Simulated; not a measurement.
## TiS under changes of volume

One of the cells (14.870 Å³/atom); the others are scaled copies at fixed shape and fractional positions:

```xyz
2
Lattice="3.2672 0.0000 0.0000 -1.6336 2.8295 0.0000 0.0000 0.0000 3.2171" Properties=species:S:1:pos:R:3 pbc="T T T"
Ti    1.6336    0.9432    0.0000
S     0.0000    0.0000    1.6085
```

The cell comes from a database or a generator and needn't be the stable form of this composition.

* Program: an electronic-structure code
* Functional: PBE
* Potentials or basis: all-electron LAPW, scalar-relativistic
* Cutoff: 265 eV (chosen from the basis error)
* Basis error allowed: 0.0005 eV/atom
* k mesh: 9 × 9 × 8
* Occupations: fermi-dirac, width 0.05 eV
* Spin: no spin polarisation

| volume (Å³/atom) | energy over the lowest point (meV/atom) | pressure (GPa) |
| --- | --- | --- |
| 13.978 | 27.96 | 10.4 |
| 14.275 | 12.24 | 6.6 |
| 14.572 | 3.15 | 3.2 |
| 14.870 | 0.00 | 0.2 |
| 15.167 | ? | ? |
| 15.465 | 9.17 | -4.9 |
| 15.762 | 20.44 | -7.1 |

Problem. What does the run at 15.167 Å³/atom give?

Solution. Energy over the lowest point 2.19 meV/atom; pressure -2.5 GPa.

Worked out: A Birch-Murnaghan fit of order 3 (a polynomial in V^(-2/3)) to the other rows has its minimum at 14.89 Å³/atom with B0 = V·E''(V) = 143 GPa and B' = 4.4 at fixed shape and positions, which overstates the stiffness. It gives 2.18 meV/atom at 15.167 Å³/atom, against the run's 2.19, and -dE/dV = -2.5 GPa, against -2.5.

Energies are extrapolated to zero smearing.

Run times: 7 timed runs behind this (PBE single point; inputs of 2 atoms) took 8.1 to 9.7 s of wall time each (median 9.2 s), on one thread of Intel Xeon 6975P-C (Granite Rapids). Launch command: `dft run input.yaml --threads 1 --pin off --max-ram 2560MiB --backend cpu --events-out ev --progress --plain --runs-dir out`. The hosts were shared, so the times are rough. The program was a development build.
